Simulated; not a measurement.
## Ta2C: convergence with k mesh

Input of the first run (k mesh 3 × 3 × 2); the others differ in this setting and in those tied to it:

input.yaml

```yaml
crystal:
  lattice:
    - [3.1059, 0.0, 0.0]
    - [-1.55295, 2.6897883016, 0.0]
    - [0.0, 0.0, 4.9464]
  atoms:
    - { symbol: Ta, position: [0.6666666667, 0.3333333333, 0.74799] }
    - { symbol: Ta, position: [0.3333333333, 0.6666666667, 0.25201] }
    - { symbol: C, position: [0.0, 0.0, 0.0] }
hamiltonian:
  xc: pbe
  pseudopotentials: { kind: paw, level: accurate }
kpoints:
  mp_grid: { grid: [3, 3, 2] }
scf:
  occupations: { method: gaussian, width: 0.1 }
output:
  forces: true
  stress: true
  eigenvalues: true
```

Potentials or basis: built-in PAW earlier set.

Launch:

```console
$ dft run input.yaml --threads 2 --pin off --max-ram 5632MiB --backend cpu --events-out ev --progress --plain --runs-dir out
```

Hardware: 2 threads of Intel(R) Xeon(R) Processor @ 2.50GHz (Skylake/Cascade Lake), with other jobs on the host.

| k mesh | energy less the tightest run, at zero smearing (meV/atom) | pressure (GPa) | largest force (eV/Å) | SCF cycles | CPU time (s) | peak memory (GiB) |
| --- | --- | --- | --- | --- | --- | --- |
| 3 × 3 × 2 | -48.76 | 4.32 | 0.319 | 8 | 4.3 | 0.37 |
| 4 × 4 × 2 | -44.56 | 3.40 | 0.385 | 8 | 4.8 | 0.38 |
| 5 × 5 × 3 | -18.11 | 3.79 | 0.456 | 9 | 7.2 | 0.4 |
| 6 × 6 × 3 | -3.17 | 3.99 | 0.433 | 8 | 8 | 0.41 |
| 7 × 7 × 4 | 3.21 | 4.24 | 0.436 | 8 | 12 | 0.43 |
| 9 × 9 × 5 | 1.68 | 4.14 | 0.237 | 8 | 19 | 0.48 |
| 11 × 11 × 6 | 0.79 | 4.06 | 0.219 | 9 | 34 | 0.55 |
| 13 × 13 × 8 | -0.53 | 4.09 | 0.213 | 9 | 56 | 0.67 |
| 16 × 16 × 9 | 0.00 | 4.08 | 0.248 | 9 | 88 | 0.84 |

Against the tightest run, the energy stays within 1 meV/atom from 11 × 11 × 6 on; the pressure stays within 0.1 GPa from 9 × 9 × 5 on. Not settled before the last step: the largest force (to 0.005 eV/Å). Meshes of other sizes hit other points, so gaps and Fermi surfaces needn't settle smoothly. The tightest run that finished is the yardstick and may itself not be fully converged.

Spin-orbit coupling is left out, which matters for the levels of Ta.
